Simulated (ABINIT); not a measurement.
Crystal: CsAu.

```
Au Cs
1.0
     4.25800    0.00000    0.00000
     0.00000    4.25800    0.00000
     0.00000    0.00000    4.25800
Au Cs
1 1
Direct
  0.00000 0.00000 0.00000
  0.50000 0.50000 0.50000
```

Base run:

* Program: ABINIT 10.8.3 (patched build)
* Functional: r2SCAN
* Potentials or basis: JTH PAW PBE v2.0
* Cutoff: 653 eV
* k mesh: 6 × 6 × 6
* Occupations: fermi-dirac, width 0.05 eV
* Spin: no spin polarisation

Its results: band gap on the k mesh 1.28 eV, indirect (least direct gap 1.83 eV); pressure 0.1 GPa.

Question: The run is repeated on the same cell with these changes: functional from r2SCAN to PBEsol; potentials or basis from JTH PAW PBE v2.0 to PseudoDojo NC SR PBEsol v0.4.1 standard; cutoff from 653 eV to 1034 eV; valence electrons from 20 to 28. What comes out?

Answer: Band gap on the k mesh 0.90 eV, indirect (least direct gap 1.54 eV); pressure -0.9 GPa.

Caveats: spin-orbit coupling is left out, which moves the levels of the heavy elements; the PAW data sets were made with another functional, which shifts forces and pressure a little (some runs).

Wall time of the runs with 2 atoms in the input: PBEsol band structure, 2.8 min; r2SCAN band structure, 3.2 min. They ran on 4 MPI ranks of AMD EPYC 7571. Launch command: `mpirun --bind-to none -np 4 abinit run.abi > log 2>&1`. The times give a sense of scale, and aren't a controlled comparison. The hosts were shared with other jobs, which can slow a run.
